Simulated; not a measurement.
# SrBiBrO2: a short molecular-dynamics run

A trajectory of SrBiBrO2, a database structure with 10 atoms that was not relaxed first: 20 steps of 1 fs at constant energy, with velocities drawn for 100 K.

Program: an electronic-structure code. Level of theory: DFT PBE, plane waves, PAW, scalar-relativistic, no spin polarisation. These are calculated values, not measurements.

**1. The structure to begin with**

The cell holds 10 atoms (Bi2Br2O4Sr2): a = 5.763 Å, b = 7.025 Å, c = 5.641 Å, α = 90.00°, β = 90.00°, γ = 65.79°.

Coordinates:

```cif
data_structure
_symmetry_space_group_name_H-M 'P 1'
_symmetry_Int_Tables_number 1
_cell_length_a 5.7630
_cell_length_b 7.0253
_cell_length_c 5.6415
_cell_angle_alpha 90.000
_cell_angle_beta 90.000
_cell_angle_gamma 65.785
_cell_volume 208.31
loop_
_atom_site_label
_atom_site_type_symbol
_atom_site_fract_x
_atom_site_fract_y
_atom_site_fract_z
_atom_site_occupancy
Bi1 Bi 0.07960 0.84080 0.75000 1
Bi2 Bi 0.92040 0.15920 0.25000 1
O1 O 0.24700 0.00000 0.00000 1
O2 O 0.75300 0.00000 0.50000 1
O3 O 0.75300 0.00000 0.00000 1
O4 O 0.24700 0.00000 0.50000 1
Br1 Br 0.74560 0.50880 0.75000 1
Br2 Br 0.25440 0.49120 0.25000 1
Sr1 Sr 0.39430 0.21140 0.75000 1
Sr2 Sr 0.60570 0.78860 0.25000 1
```

**2. The run**

Input file input.yaml:

```yaml
crystal:
  lattice:
    - [5.762975, 2.2e-07, 0.0]
    - [2.88148775, -6.40715789, 0.0]
    - [0.0, 0.0, -5.641473]
  atoms:
    - { symbol: Bi, position: [0.0796, 0.8408, 0.75] }
    - { symbol: Bi, position: [0.9204, 0.1592, 0.25] }
    - { symbol: O, position: [0.247, 0.0, 0.0] }
    - { symbol: O, position: [0.753, 0.0, 0.5] }
    - { symbol: O, position: [0.753, 0.0, 0.0] }
    - { symbol: O, position: [0.247, 0.0, 0.5] }
    - { symbol: Br, position: [0.7456, 0.5088, 0.75] }
    - { symbol: Br, position: [0.2544, 0.4912, 0.25] }
    - { symbol: Sr, position: [0.3943, 0.2114, 0.75] }
    - { symbol: Sr, position: [0.6057, 0.7886, 0.25] }
kpoints:
  mp_grid: { grid: [3, 3, 3] }
magnetization:
  spin_polarized: false
scf:
  occupations: { method: gaussian, width: 0.1 }
hamiltonian:
  pseudopotentials: { kind: paw }
  xc: pbe
basis:
  ecutwfc: 420
md:
  timestep: 1.0
  n_steps: 20
  ensemble: nve
  temperature: 100.0
  initial_velocities: maxwell_boltzmann
  seed: 477079
```

On the command line:

```bash
dft run input.yaml --threads 2 --pin off --max-ram 2560MiB --backend cpu --events-out ev --progress --plain --runs-dir out
```

The log of the run (excerpt; [...] marks lines left out):

```text
Warning: md: disabling space-group detection — thermal motion breaks the input geometry's symmetry, so no spatial operation reduces the k-mesh or symmetrises the density; time reversal is kept, so that k and −k are solved as one point where they differ and the mesh holds both, and exact [...]
Warning: RAYON_NUM_THREADS=2 ignored (pool sized by the plan → 2); use --threads N
[...]
Pseudopotentials: kind: paw
Pseudopotential: Bi, paw, valence charge 15, recommended cutoff 420 eV (normal), Bi.paw
Pseudopotential: O, paw, valence charge 6, recommended cutoff 420 eV (normal), O.paw
Pseudopotential: Br, paw, valence charge 7, recommended cutoff 420 eV (normal), Br.paw
Pseudopotential: Sr, paw, valence charge 10, recommended cutoff 420 eV (normal), Sr.paw
Functional definition: PBE
[...]
Crystal: 10 atoms, lattice volume = 208.307 Å³
Basis set: ecut = 420 eV, 4091 PW (Γ), exchange–correlation on 80×96×80 points (8 copies of the dense FFT grid, shifted against one another)
Bands: 54, of which v1, the nominal top of the filled ones, is band 44 counted from 1 (43 counted from 0)
Symmetry: 1 space group operations
k-points: 14 of 27 (time reversal used)
[...]
SCF iter   1: F=—  HF=-39726.950283 eV  |F-HF|=—  |Δ(HF+E_count)|=         —  Δρ=9.15e-4  dr2=8.06e-4  ethr=1.77e-3  ⟨swp⟩=9.6  Hψ=3956  notcnv=0
[...]
md step     0: t =     0.00 fs  T =   100.0 K  F+E_penalty+E_count = -39726.95205121 eV  E_kin = 0.116334 eV  conserved = -39726.83571721 eV  (7 SCF iters)
[...]
md step     4: t =     4.00 fs  T =   100.3 K  F+E_penalty+E_count = -39726.95243113 eV  E_kin = 0.116708 eV  conserved = -39726.83572271 eV  (6 SCF iters)
[...]
md step     5: t =     5.00 fs  T =   103.9 K  F+E_penalty+E_count = -39726.95664534 eV  E_kin = 0.120911 eV  conserved = -39726.83573463 eV  (3 SCF iters)
```

**3. More of the same log**

The log, continued (excerpt; [...] marks lines left out):

```text
SCF iter   1: F=—  HF=-39726.962224 eV  |F-HF|=—  |Δ(HF+E_count)|=         —  Δρ=3.58e-6  dr2=5.50e-9  ethr=1.14e-10  ⟨swp⟩=2.3  Hψ=1274  notcnv=0  defer=35
[...]
md step     6: t =     6.00 fs  T =   108.7 K  F+E_penalty+E_count = -39726.96222351 eV  E_kin = 0.126473 eV  conserved = -39726.83575011 eV  (2 SCF iters)
[...]
md step     9: t =     9.00 fs  T =   127.7 K  F+E_penalty+E_count = -39726.98442519 eV  E_kin = 0.148613 eV  conserved = -39726.83581220 eV  (2 SCF iters)
[...]
md step    12: t =    12.00 fs  T =   147.6 K  F+E_penalty+E_count = -39727.00764395 eV  E_kin = 0.171762 eV  conserved = -39726.83588187 eV  (2 SCF iters)
[...]
md step    15: t =    15.00 fs  T =   160.1 K  F+E_penalty+E_count = -39727.02217487 eV  E_kin = 0.186240 eV  conserved = -39726.83593533 eV  (2 SCF iters)
[...]
md step    20: t =    20.00 fs  T =   149.1 K  F+E_penalty+E_count = -39727.00942962 eV  E_kin = 0.173493 eV  conserved = -39726.83593692 eV  (6 SCF iters)
SCF converged after 6 iterations
Free energy (F): -39727.009430 eV
[...]
E sigma→0 (E₀):  -39727.009430 eV
Fermi energy:    8.573795 eV
[...]
--- Forces (eV/Å), atoms counted from 1 ---
  atom   1  Bi     0.04725039     0.27549868     0.13011582
  atom   2  Bi     0.12547984    -0.35751282    -0.06497895
  atom   3  O      0.52860366     0.14785276    -0.26285636
  atom   4  O     -0.55604350     0.03758304     0.05085779
  atom   5  O     -0.01769287     0.02263324    -0.32239316
  atom   6  O     -0.19009466     0.01570360     0.28990384
  atom   7  Br     0.03559389    -0.01635994    -0.01777480
  atom   8  Br     0.03986509     0.08080476     0.02644937
[...]
--- MD trajectory: 20 steps, t = 0.0 → 20.0 fs ---
  final state: T = 149.1 K   F+E_penalty+E_count = -39727.00942962 eV   E_kin = 0.173493 eV
  conserved energy: peak-to-peak 2.408e-4 eV (2.408e-5 eV/atom) over 20.0 fs
```

Wall time 99 s (2 threads of Arm Neoverse V1, shared host); peak memory 0.57 GiB.

**4. Frames and traces**

The trajectory, step by step (energies from step 0); msd is the mean square displacement from the start, the centre of mass held:

```csv
time (fs),T (K),potential energy change (meV/atom),total energy change (meV/atom),msd O (Å²),msd Br (Å²),msd Sr (Å²),msd Bi (Å²)
0.0,100,0.0,0.00,0.000,0.000,0.000,0.000
1.0,98,0.2,0.00,0.000,0.000,0.000,0.000
2.0,97,0.3,0.00,0.000,0.000,0.000,0.000
3.0,98,0.2,0.00,0.000,0.000,0.000,0.000
4.0,100,0.0,0.00,0.000,0.000,0.000,0.000
5.0,104,-0.5,0.00,0.000,0.000,0.000,0.000
6.0,109,-1.0,0.00,0.001,0.000,0.000,0.000
7.0,114,-1.7,-0.01,0.001,0.000,0.000,0.000
8.0,121,-2.4,-0.01,0.001,0.000,0.000,0.000
9.0,128,-3.2,-0.01,0.001,0.000,0.000,0.000
10.0,135,-4.0,-0.01,0.002,0.000,0.000,0.000
11.0,141,-4.8,-0.01,0.002,0.001,0.000,0.000
12.0,148,-5.6,-0.02,0.003,0.001,0.000,0.000
13.0,153,-6.2,-0.02,0.003,0.001,0.000,0.000
14.0,157,-6.7,-0.02,0.004,0.001,0.000,0.000
15.0,160,-7.0,-0.02,0.005,0.001,0.000,0.000
16.0,161,-7.2,-0.02,0.005,0.001,0.000,0.000
17.0,161,-7.1,-0.02,0.006,0.001,0.000,0.000
18.0,159,-6.9,-0.02,0.007,0.001,0.000,0.000
19.0,155,-6.4,-0.02,0.008,0.002,0.001,0.000
20.0,149,-5.7,-0.02,0.009,0.002,0.001,0.000
```

time (fs), T (K) and a bar:
```
      0.0        100 #
      1.0         98 
      2.0         97 
      3.0         98 
      4.0        100 #
      5.0        104 ###
      6.0        109 #####
      7.0        114 ########
      8.0        121 ###########
      9.0        128 ##############
     10.0        135 ##################
     11.0        141 #####################
     12.0        148 ########################
     13.0        153 ##########################
     14.0        157 ############################
     15.0        160 #############################
     16.0        161 ##############################
     17.0        161 ##############################
     18.0        159 #############################
     19.0        155 ###########################
     20.0        149 ########################
```

Pair distribution over the second half of the run:

```csv
r (Å),g Bi–O
0.68,0.00
0.84,0.00
1.00,0.00
1.16,0.00
1.32,0.00
1.48,0.00
1.64,0.00
1.80,0.00
1.96,0.00
2.12,7.42
2.28,13.53
2.44,0.00
```

First peaks of g(r) (not always the tallest), and, where a minimum follows, the mean number of second-named atoms round a first-named one up to the next minimum:

```csv
pair,peak (Å),height,minimum (Å),neighbours
Bi–O,2.20,17.9,-,-
```

**5. Snapshots as a file**

Extended XYZ, with forces in eV/Å:

```xyz
10
Lattice="5.763 0.000 0.000 2.881 -6.407 0.000 0.000 0.000 -5.641" Properties=species:S:1:pos:R:3:forces:R:3 pbc="T T T" time_fs=2.0 T=97 dE=0.0033
Bi    2.883   -5.386   -4.231    0.008   -0.308    0.015
Bi    5.763   -1.019   -1.410    0.016    0.317   -0.008
O     1.419   -0.004    0.004   -0.930    0.025   -0.062
O     4.346    0.001   -2.820    0.928   -0.003    0.022
O     4.334   -0.001    0.006    0.988    0.005   -0.057
O     1.433    0.000   -2.825   -1.017    0.003    0.058
Br    5.760   -3.260   -4.231    0.003    0.062   -0.002
Br    2.879   -3.152   -1.411    0.004   -0.056    0.003
Sr    2.881   -1.355   -4.232    0.014   -0.117    0.016
Sr    5.765   -5.051   -1.411   -0.014    0.072    0.015
10
Lattice="5.763 0.000 0.000 2.881 -6.407 0.000 0.000 0.000 -5.641" Properties=species:S:1:pos:R:3:forces:R:3 pbc="T T T" time_fs=5.0 T=104 dE=-0.0046
Bi    2.885   -5.385   -4.232    0.018   -0.282    0.037
Bi    5.762   -1.018   -1.409    0.038    0.300   -0.018
O     1.408   -0.010    0.010   -0.824    0.058   -0.148
O     4.361    0.004   -2.819    0.818   -0.006    0.052
O     4.331   -0.002    0.015    0.968    0.013   -0.138
O     1.442   -0.001   -2.830   -1.039    0.010    0.140
Br    5.757   -3.260   -4.230    0.008    0.057   -0.004
Br    2.875   -3.158   -1.413    0.010   -0.042    0.007
Sr    2.880   -1.357   -4.233    0.034   -0.124    0.039
Sr    5.768   -5.048   -1.413   -0.033    0.015    0.035
10
Lattice="5.763 0.000 0.000 2.881 -6.407 0.000 0.000 0.000 -5.641" Properties=species:S:1:pos:R:3:forces:R:3 pbc="T T T" time_fs=8.0 T=121 dE=-0.0244
Bi    2.887   -5.385   -4.232    0.027   -0.219    0.058
Bi    5.761   -1.016   -1.408    0.059    0.239   -0.027
O     1.392   -0.015    0.015   -0.646    0.086   -0.220
O     4.379    0.006   -2.818    0.636   -0.006    0.076
O     4.333   -0.004    0.024    0.875    0.021   -0.210
O     1.445   -0.002   -2.835   -0.983    0.016    0.210
Br    5.753   -3.260   -4.229    0.013    0.048   -0.007
Br    2.871   -3.165   -1.415    0.016   -0.023    0.011
Sr    2.878   -1.359   -4.235    0.051   -0.113    0.058
Sr    5.772   -5.045   -1.414   -0.049   -0.048    0.050
10
Lattice="5.763 0.000 0.000 2.881 -6.407 0.000 0.000 0.000 -5.641" Properties=species:S:1:pos:R:3:forces:R:3 pbc="T T T" time_fs=10.0 T=135 dE=-0.0405
Bi    2.888   -5.384   -4.232    0.032   -0.158    0.072
Bi    5.761   -1.015   -1.407    0.073    0.176   -0.032
O     1.380   -0.018    0.018   -0.492    0.100   -0.256
O     4.394    0.007   -2.817    0.478   -0.004    0.087
O     4.337   -0.005    0.029    0.775    0.024   -0.250
O     1.445   -0.002   -2.838   -0.906    0.019    0.247
Br    5.750   -3.259   -4.229    0.017    0.040   -0.009
Br    2.869   -3.169   -1.416    0.020   -0.009    0.014
Sr    2.878   -1.360   -4.236    0.060   -0.096    0.069
Sr    5.774   -5.042   -1.415   -0.058   -0.092    0.058
10
Lattice="5.763 0.000 0.000 2.881 -6.407 0.000 0.000 0.000 -5.641" Properties=species:S:1:pos:R:3:forces:R:3 pbc="T T T" time_fs=12.0 T=148 dE=-0.0556
Bi    2.889   -5.384   -4.233    0.037   -0.084    0.085
Bi    5.761   -1.014   -1.406    0.086    0.096   -0.038
O     1.366   -0.021    0.020   -0.314    0.112   -0.281
O     4.409    0.009   -2.816    0.297   -0.001    0.093
O     4.343   -0.006    0.033    0.649    0.025   -0.283
O     1.442   -0.003   -2.840   -0.801    0.021    0.276
Br    5.748   -3.259   -4.228    0.020    0.030   -0.011
Br    2.866   -3.174   -1.417    0.024    0.008    0.016
Sr    2.877   -1.361   -4.236    0.067   -0.072    0.078
Sr    5.776   -5.040   -1.415   -0.066   -0.134    0.064
10
Lattice="5.763 0.000 0.000 2.881 -6.407 0.000 0.000 0.000 -5.641" Properties=species:S:1:pos:R:3:forces:R:3 pbc="T T T" time_fs=15.0 T=160 dE=-0.0701
Bi    2.891   -5.383   -4.233    0.043    0.045    0.104
Bi    5.760   -1.013   -1.405    0.104   -0.054   -0.047
O     1.345   -0.025    0.022   -0.012    0.126   -0.297
O     4.434    0.011   -2.814   -0.010    0.009    0.089
O     4.355   -0.007    0.038    0.421    0.025   -0.315
O     1.434   -0.003   -2.841   -0.599    0.020    0.300
Br    5.744   -3.259   -4.227    0.026    0.013   -0.013
Br    2.862   -3.180   -1.418    0.030    0.034    0.020
Sr    2.876   -1.363   -4.237    0.074   -0.027    0.088
Sr    5.779   -5.038   -1.417   -0.076   -0.192    0.070
10
Lattice="5.763 0.000 0.000 2.881 -6.407 0.000 0.000 0.000 -5.641" Properties=species:S:1:pos:R:3:forces:R:3 pbc="T T T" time_fs=18.0 T=159 dE=-0.0686
Bi    2.893   -5.382   -4.233    0.046    0.184    0.121
Bi    5.760   -1.011   -1.404    0.118   -0.231   -0.057
O     1.323   -0.029    0.022    0.313    0.139   -0.285
O     4.458    0.013   -2.811   -0.338    0.025    0.071
O     4.369   -0.008    0.042    0.161    0.023   -0.327
O     1.424   -0.003   -2.841   -0.360    0.018    0.302
Br    5.740   -3.258   -4.227    0.032   -0.005   -0.016
Br    2.858   -3.187   -1.420    0.036    0.062    0.024
Sr    2.875   -1.365   -4.239    0.076    0.026    0.095
Sr    5.782   -5.035   -1.418   -0.084   -0.241    0.072
10
Lattice="5.763 0.000 0.000 2.881 -6.407 0.000 0.000 0.000 -5.641" Properties=species:S:1:pos:R:3:forces:R:3 pbc="T T T" time_fs=20.0 T=149 dE=-0.0574
Bi    2.895   -5.382   -4.233    0.047    0.275    0.130
Bi    5.760   -1.010   -1.404    0.125   -0.358   -0.065
O     1.309   -0.031    0.022    0.529    0.148   -0.263
O     4.474    0.015   -2.809   -0.556    0.038    0.051
O     4.379   -0.008    0.043   -0.018    0.023   -0.322
O     1.415   -0.003   -2.841   -0.190    0.016    0.290
Br    5.737   -3.258   -4.226    0.036   -0.016   -0.018
Br    2.856   -3.192   -1.421    0.040    0.081    0.026
Sr    2.875   -1.366   -4.239    0.077    0.062    0.098
Sr    5.784   -5.033   -1.418   -0.090   -0.268    0.072
```

**6. Results**

| quantity | value |
| --- | --- |
| length | 20 steps of 1 fs |
| temperature, first and last step | 100 and 149 K |
| temperature, second half | mean 153 K, from 135 to 161 K |
| potential energy, second half | -6 meV/atom from the start |
| largest change of the total energy | 0.02 meV/atom |
| mean square displacement, second half | O 0.005, Br 0.001, Sr 0.000, Bi 0.000 Å² |

In words: The temperature starts at 100 K and averages 153 K in the second half, where it ranges from 135 to 161 K; the start was no minimum (force components up to 1.0 eV/Å), and the potential energy that it sheds (6 meV/atom) turns into motion. The total energy strays from its start by at most 0.02 meV/atom, 0.2 % of the mean kinetic energy, so a step of 1 fs is short enough over this time. No atom gets farther than 0.14 Å from its start, with the drift of the whole removed, against a typical distance of 2.2 Å between sites at the start. 20 fs on 10 atoms is far too short and small for converged averages.
